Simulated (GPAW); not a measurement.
# Fe3Ge (Fm-3m) in GPAW: a series of runs, part 2 of 2

GPAW 26.7.0.

## Step 5: Band structure, PBEsol, collinear spin, ferromagnetic start, spin-orbit coupling

Contents of run.py:

```python
import numpy as np
from ase import Atoms
from ase.dft.bandgap import bandgap
from ase.io import write
from ase.units import GPa
from gpaw import GPAW, PW, setup_paths
from gpaw.spinorbit import soc_eigenstates

setup_paths.insert(0, '.')

atoms = Atoms(['Ge', 'Fe', 'Fe', 'Fe'],
              cell=[[0.0, 2.8755854299, 2.8755854299],
                    [2.8755854299, 0.0, 2.8755854299],
                    [2.8755854299, 2.8755854299, 0.0]],
              scaled_positions=[[0.0, 0.0, 0.0],
                                [0.75, 0.75, 0.75],
                                [0.25, 0.25, 0.25],
                                [0.5, 0.5, 0.5]],
              pbc=True)
atoms.set_initial_magnetic_moments([0.0, 3.0, 3.0, 3.0])

calc = GPAW(mode=PW(600),
            xc='PBEsol',
            kpts={'size': (8, 8, 8), 'gamma': True},
            occupations={'name': 'fermi-dirac', 'width': 0.05},
            nbands=30,
            convergence={'density': 1e-05, 'energy': 1e-05},
            maxiter=150,
            txt='gpaw.txt')
atoms.calc = calc
energy = atoms.get_potential_energy()
forces = atoms.get_forces()
stress = atoms.get_stress()
calc.write('gs.gpw')
write('result.traj', atoms)
print(f'Energy: {energy:.6f} eV')
print('Forces (eV/A):')
print(forces.round(4))
print('Stress (GPa):', (stress / GPa).round(3))
print('Moments:', calc.get_magnetic_moments().round(3))
print('Fermi level:', round(calc.get_fermi_level(), 4), 'eV')
print(f'Gap: {bandgap(calc)[0]:.4f} eV, direct: {bandgap(calc, direct=True)[0]:.4f} eV')

path = atoms.cell.bandpath('GXWKGLUWLK,UX', npoints=100, eps=1e-4)
bs_calc = calc.fixed_density(kpts=path, symmetry='off', nbands=44,
                             convergence={'bands': 'CBM+6.0', 'eigenstates': 1e-6}, txt='bands.txt')
bs = bs_calc.band_structure()
bs.write('bs.json')
print(f'Gap on the path: {bandgap(bs_calc)[0]:.4f} eV')

soc = soc_eigenstates(bs_calc, theta=54.7, phi=45)
np.savetxt('soc_bands.dat', soc.eigenvalues(), fmt='%.4f')
mesh = soc_eigenstates('gs.gpw', theta=54.7, phi=45)
np.savetxt('soc_mesh.dat', mesh.eigenvalues(), fmt='%.4f')
print('Fermi level with spin-orbit coupling:', round(mesh.fermi_level, 4), 'eV')
```

Potentials or basis: PAW data sets generated in the run's folder for this functional, pw.

Run with:

```sh
$ gpaw-setup -f PBEsol Fe Ge
$ OMP_NUM_THREADS=1 python run.py
```

gpaw.txt:

```text
__  _  _
 | _ |_)|_||  |
 |__||  | ||/\| - 26.7.0

Input parameters:
  mode=PW(ecut=600.0),
  convergence={'density': 1e-05, 'energy': 1e-05},
  kpts=MonkhorstPack(size=(8, 8, 8), gamma=True),
  maxiter=150,
  nbands=30,
  occupations=Occupations(name='fermi-dirac', width=0.05),
  xc=XC(name='PBEsol')

Diagonalizing LCAO Hamiltonian
Converting LCAO to pw mode

                    Fe

                Fe

           Fe

       Ge

Atoms  # Å, Bohr magnetons
|   | symbol |        x |        y |        z |    initial magnetic moments |
|---|--------|----------|----------|----------|-----------------------------|
| 0 |     Ge | 0.000000 | 0.000000 | 0.000000 | ( 0.0000,  0.0000,  0.0000) |
| 1 |     Fe | 4.313378 | 4.313378 | 4.313378 | ( 0.0000,  0.0000,  3.0000) |
| 2 |     Fe | 1.437793 | 1.437793 | 1.437793 | ( 0.0000,  0.0000,  3.0000) |
| 3 |     Fe | 2.875585 | 2.875585 | 2.875585 | ( 0.0000,  0.0000,  3.0000) |

Unit cell  # Å
| periodic |        x |        y |        z |  lengths |    angles |
|----------|----------|----------|----------|----------|-----------|
|      yes | 0.000000 | 2.875585 | 2.875585 | 4.066692 | 60.000000 |
|      yes | 2.875585 | 0.000000 | 2.875585 | 4.066692 | 60.000000 |
|      yes | 2.875585 | 2.875585 | 0.000000 | 4.066692 | 60.000000 |

Number of symmetries: 48
Symmetry operations  # r_c * U_cc + t_c -> r_c
|    | kind |            matrix            |
|----|------|------------------------------|
|  0 |  σ   |  1, 0, 0,  1, 0,-1,  1,-1, 0 |
|  1 |  C2  |  1, 0, 0,  1,-1, 0,  1, 0,-1 |
|  2 |  E   |  1, 0, 0,  0, 1, 0,  0, 0, 1 |
|  3 |  σ   |  1, 0, 0,  0, 0, 1,  0, 1, 0 |
|  4 |  C4  |  1, 0,-1,  1, 0, 0,  1,-1, 0 |
|  5 |  S6  |  1, 0,-1,  1,-1, 0,  1, 0, 0 |
|  6 |  σ   |  1, 0,-1,  0, 1,-1,  0, 0,-1 |
|  7 |  C3  |  1, 0,-1,  0, 0,-1,  0, 1,-1 |
|  8 |  S6  |  1,-1, 0,  1, 0, 0,  1, 0,-1 |
|  9 |  C4  |  1,-1, 0,  1, 0,-1,  1, 0, 0 |
| 10 |  C3  |  1,-1, 0,  0,-1, 1,  0,-1, 0 |
| 11 |  σ   |  1,-1, 0,  0,-1, 0,  0,-1, 1 |
| 12 |  σ   |  0, 1, 0,  1, 0, 0,  0, 0, 1 |
| 13 |  C4  |  0, 1, 0,  0, 1,-1, -1, 1, 0 |
| 14 |  C3  |  0, 1, 0,  0, 0, 1,  1, 0, 0 |
| 15 |  S6  |  0, 1, 0, -1, 1, 0,  0, 1,-1 |
| 16 |  C2  |  0, 1,-1,  1, 0,-1,  0, 0,-1 |
[... 169 lines left out ...]
|iter:   4| |  -36.807408 | -1.05 | -0.76 |  +7.5242|
|iter:   5| |  -37.196841 | -0.99 | -0.63 |  +7.5968|
|iter:   6| |  -34.458907 | -1.44 | -0.52 |  +6.5616|
|iter:   7| |  -34.478658 | -3.29 | -1.52 |  +6.4905|
|iter:   8| |  -34.513207 | -3.16 | -1.57 |  +6.0453|
|iter:   9| |  -34.514400 | -3.30 | -1.88 |  +5.7614|
|iter:  10| |  -34.522320 | -3.99 | -1.94 |  +5.7444|
|iter:  11| |  -34.524219 | -4.11 | -2.17 |  +5.7530|
|iter:  12| |  -34.524398 | -5.64 | -2.56 |  +5.7443|
|iter:  13| |  -34.524615 | -5.11 | -2.71 |  +5.7107|
|iter:  14| |  -34.524554c| -5.92 | -2.95 |  +5.6854|
|iter:  15| |  -34.524479c| -6.36 | -3.26 |  +5.6633|
|iter:  16| |  -34.524466c| -7.60c| -3.97 |  +5.6592|
|iter:  17| |  -34.524463c| -7.56c| -4.48 |  +5.6585|
|iter:  18| |  -34.524460c| -8.01c| -4.82 |  +5.6577|
|iter:  19| |  -34.524460c| -8.65c| -6.09c|  +5.6577|

Converged in 19 steps
Energy contributions relative to reference atoms: (reference = -160817.208739)

Energy contributions:
  Kinetic:          36.442576
  Coulomb:         -29.126685
  Zero:              0.166845
  External:          0.000000
  Xc:              -41.990771
  Entropy:          -0.032851
  Spinorbit:         0.000000
  ----------------------------
  Free energy:     -34.540885
  Extrapolated:    -34.524460

dipole moment: (-18.684375, -18.684375, -18.684375)  # |e|*Ang

Total magnetic moment: (0.000000, 0.000000, 5.657744)

Local magnetic moments
|        x |        y |         z |
|----------|----------|-----------|
| 0.000000 | 0.000000 | -0.035353 |  # Ge   0
| 0.000000 | 0.000000 |  1.602076 |  # Fe   1
| 0.000000 | 0.000000 |  1.602076 |  # Fe   2
| 0.000000 | 0.000000 |  2.535674 |  # Fe   3

Fermi level: 10.803
Eigenvalues  # (at kpt = [0.000, 0.000, 0.000])
| band index |      eig [eV] | occ [0-1] |      eig [eV] | occ [0-1] |
|------------|---------------|-----------|---------------|-----------|
|          0 |        -1.188 |     1.000 |        -1.136 |     1.000 |
|        ... |               |           |               |           |
|          5 |         6.511 |     1.000 |         8.136 |     1.000 |
|          6 |         7.660 |     1.000 |         9.305 |     1.000 |
|          7 |         7.660 |     1.000 |         9.305 |     1.000 |
|          8 |         7.660 |     1.000 |         9.305 |     1.000 |
|          9 |         9.449 |     1.000 |        11.483 |     0.000 |
|         10 |         9.449 |     1.000 |        11.483 |     0.000 |
|         11 |        10.001 |     1.000 |        11.483 |     0.000 |
|         12 |        10.001 |     1.000 |        12.160 |     0.000 |
|         13 |        10.001 |     1.000 |        12.160 |     0.000 |
|         14 |        10.256 |     1.000 |        12.182 |     0.000 |
|         15 |        10.256 |     1.000 |        12.182 |     0.000 |
|         16 |        12.830 |     0.000 |        13.069 |     0.000 |
|         17 |        14.622 |     0.000 |        15.200 |     0.000 |
|         18 |        14.622 |     0.000 |        15.200 |     0.000 |
|         19 |        14.622 |     0.000 |        15.200 |     0.000 |
|        ... |               |           |               |           |
|         29 |        27.251 |     0.000 |        28.189 |     0.000 |

No gap
No difference between direct/indirect transitions

Forces  # eV/Ang
|        x |        y |        z |
|----------|----------|----------|
|  0.00000 | -0.00000 | -0.00000 |  # Ge   0
| -0.00000 | -0.00000 |  0.00000 |  # Fe   1
| -0.00000 | -0.00000 |  0.00000 |  # Fe   2
|  0.00000 | -0.00000 | -0.00000 |  # Fe   3

Stress tensor  # eV/Ang^3
|        x |        y |        z |
|----------|----------|----------|
| 0.056101 | 0.000000 | 0.000000 |
| 0.000000 | 0.056101 | 0.000000 |
| 0.000000 | 0.000000 | 0.056101 |

# Writing to gs.gpw (mode='')
```

stdout:

```text
Energy: -34.524460 eV
Forces (eV/A):
[[ 0. -0. -0.]
 [-0. -0.  0.]
 [-0. -0.  0.]
 [ 0. -0. -0.]]
Stress (GPa): [8.988 8.988 8.988 0.    0.    0.   ]
Moments: [-0.035  1.602  1.602  2.536]
Fermi level: 10.8034 eV
Gap: 0.0000 eV, direct: 0.0000 eV
Gap on the path: 0.0000 eV
Fermi level with spin-orbit coupling: 10.8051 eV
```

bands.txt:

```text
Diagonalizing LCAO Hamiltonian
Converting LCAO to pw mode
convergence criteria:
- Maximum integral of absolute [eigenst]ate change: 1e-06 eV^2 / valence electron
maximum number of iterations: 150

SCF iterations
|iter     | |      energy | eigst |  dens |  magmom |
[... 108 lines left out ...]
         [0.3875    , 0.3875    , 0.725     ],
         [0.375     , 0.375     , 0.75      ],
         [0.625     , 0.25      , 0.625     ],
         [0.60416667, 0.20833333, 0.60416667],
         [0.58333333, 0.16666667, 0.58333333],
         [0.5625    , 0.125     , 0.5625    ],
         [0.54166667, 0.08333333, 0.54166667],
         [0.52083333, 0.04166667, 0.52083333],
         [0.5       , 0.        , 0.5       ]])),
  maxiter=150,
  nbands=44,
  occupations=Occupations(name='fermi-dirac', width=0.05),
  symmetry=Symmetry(point_group=False, time_reversal=False),
  xc=XC(name='PBEsol')
```

What came out:

- Free energy: -34.5409 eV
- Pressure: -9.0 GPa
- Band gap along the path: none (metal or under the smearing width)
- Net moment: 5.66 μB per cell
- Site moments: Ge -0.04; Fe +1.60, +2.54 μB

Levels at the corners of the path, in eV from the Fermi level:
| point | band 27 | band 28 | band 29 | band 30 | band 31 | band 32 |
| --- | --- | --- | --- | --- | --- | --- |
| Γ | 0.68 | 0.70 | 1.35 | 1.35 | 1.38 | 1.38 |
| X | -0.54 | -0.41 | -0.37 | -0.10 | 0.06 | 0.54 |
| W | -0.62 | -0.26 | -0.16 | -0.16 | 0.10 | 0.83 |
| K | -0.53 | -0.46 | -0.05 | 0.01 | 0.15 | 0.71 |
| Γ | 0.68 | 0.70 | 1.35 | 1.35 | 1.38 | 1.38 |
| L | -0.58 | -0.38 | -0.34 | 0.97 | 1.00 | 1.23 |
| U | -0.53 | -0.46 | -0.05 | 0.01 | 0.15 | 0.71 |
| W | -0.62 | -0.26 | -0.16 | -0.16 | 0.10 | 0.83 |
| L | -0.58 | -0.38 | -0.34 | 0.97 | 1.00 | 1.23 |
| K | -0.53 | -0.46 | -0.05 | 0.01 | 0.15 | 0.71 |
| U | -0.53 | -0.46 | -0.05 | 0.01 | 0.15 | 0.71 |
| X | -0.54 | -0.41 | -0.37 | -0.10 | 0.06 | 0.54 |

Caveat: spin-orbit coupling was added after a scalar SCF, so levels and gaps hold it while energy, forces, pressure and moments don't; this program's spin-orbit splittings come out too wide for heavy elements.

## Step 6: Summary

| level | spin | U | band points | spin axis theta (degrees) | spin axis phi (degrees) | soc after scf | pressure (GPa) | moment (μB) |
| --- | --- | --- | --- | --- | --- | --- | --- | --- |
| PBEsol+U | collinear, ferromagnetic start | Fe d U = 6 eV | 80 | - | - | - | 24.3 | 9.30 |
| PBEsol+U | collinear, ferromagnetic start | Fe d U = 8 eV | 80 | - | - | - | 31.3 | 9.62 |
| PBEsol | collinear, ferromagnetic start | - | 100 | - | - | - | -9.0 | 5.66 |
| PBEsol | collinear, ferromagnetic start, SOC | - | 100 | 54.7 | 45 | second variation | -9.0 | 5.66 |

Alike in all rows: task band structure; potentials or basis PAW data sets generated in the run's folder for this functional, pw; cell as given; k mesh 8 × 8 × 8; cutoff (eV) 600; smearing fermi-dirac 0.05 eV.

The pressure there spans -9.0 GPa (PBEsol) to 31.3 GPa (PBEsol+U); a positive pressure means that this level wants a larger cell, a negative one a smaller.

Caveats: the U is typed as a test and isn't derived for this compound (some runs); the pressure on the cell as given is tens of GPa (some runs); spin-orbit coupling was added after a scalar SCF, so levels and gaps hold it while energy, forces, pressure and moments don't (some runs); this program's spin-orbit splittings come out too wide for heavy elements (some runs).

Absolute energies hang on the potentials; compare differences alone.
